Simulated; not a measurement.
All cells below were computed with PBE (plane-wave PAW, no spin polarisation, atoms fixed as given).

**Question.** Which of them gave these results: gap on the mesh 4.33 eV, pressure 3.4 GPa, largest force 0.58 eV/Å, largest positive Bader charge +1.96 e?
A.
Cs2NaYBr6 (420 eV, 4×4×4 mesh on the cell that ran, as a rule the primitive one, fermi-dirac 0.1 eV)
Space group Fm-3m (No. 225). a = 11.022 Å, b = 11.022 Å, c = 11.022 Å, α = 90.00°, β = 90.00°, γ = 90.00°
```tsv
atom	site	symmetry	x	y	z
Cs	8c	-43m	0.2500	0.7500	0.7500
Y	4a	m-3m	0.0000	0.0000	0.0000
Br	24e	4m.m	0.2439	0.0000	0.0000
Na	4b	m-3m	0.5000	0.0000	0.0000
```
B.
TiPbO3 (420 eV, 7×7×6 mesh on the cell that ran, as a rule the primitive one, fermi-dirac 0.1 eV)
```cif
data_structure
_symmetry_space_group_name_H-M 'P4mm'
_symmetry_Int_Tables_number 99
_cell_length_a 3.9272
_cell_length_b 3.9272
_cell_length_c 4.0614
_cell_angle_alpha 90.000
_cell_angle_beta 90.000
_cell_angle_gamma 90.000
_cell_volume 62.64
loop_
_atom_site_label
_atom_site_type_symbol
_atom_site_symmetry_multiplicity
_atom_site_Wyckoff_symbol
_atom_site_fract_x
_atom_site_fract_y
_atom_site_fract_z
_atom_site_occupancy
Pb1 Pb 1 a 0.00000 0.00000 0.00000 1
Ti1 Ti 1 b 0.50000 0.50000 0.52840 1
O1 O 1 b 0.50000 0.50000 0.08400 1
O2 O 2 c 0.50000 0.00000 0.58200 1
```
C.
LaHg2 (420 eV, 8×8×8 mesh on the cell that ran, as a rule the primitive one, fermi-dirac 0.1 eV)
```cif
data_structure
_symmetry_space_group_name_H-M 'Imma'
_symmetry_Int_Tables_number 74
_cell_length_a 5.1356
_cell_length_b 8.3618
_cell_length_c 8.5089
_cell_angle_alpha 90.000
_cell_angle_beta 90.000
_cell_angle_gamma 90.000
_cell_volume 365.40
loop_
_atom_site_label
_atom_site_type_symbol
_atom_site_symmetry_multiplicity
_atom_site_Wyckoff_symbol
_atom_site_fract_x
_atom_site_fract_y
_atom_site_fract_z
_atom_site_occupancy
Hg1 Hg 8 h 0.00000 0.05700 0.16400 1
La1 La 4 e 0.00000 0.25000 0.54400 1
```

**Answer.** A. The others gave TiPbO3: gap 1.94 eV, 3.3 GPa; LaHg2: no gap, -4.3 GPa.

Origins: TiPbO3, a database entry at a rescaled volume; LaHg2, a known structure type with other elements, at an estimated volume; Cs2NaYBr6, a known structure type with other elements, at an estimated volume. Caveats for one or more cells: no spin-orbit coupling, which can shift this gap by tenths of an eV; the mesh misses a band edge that the path finds.

Time and hardware: 3 timed runs behind this (inputs of 5 to 10 atoms) took 42 s to 1.8 min of wall time each, on one thread (processor not recorded). The program was a development build.
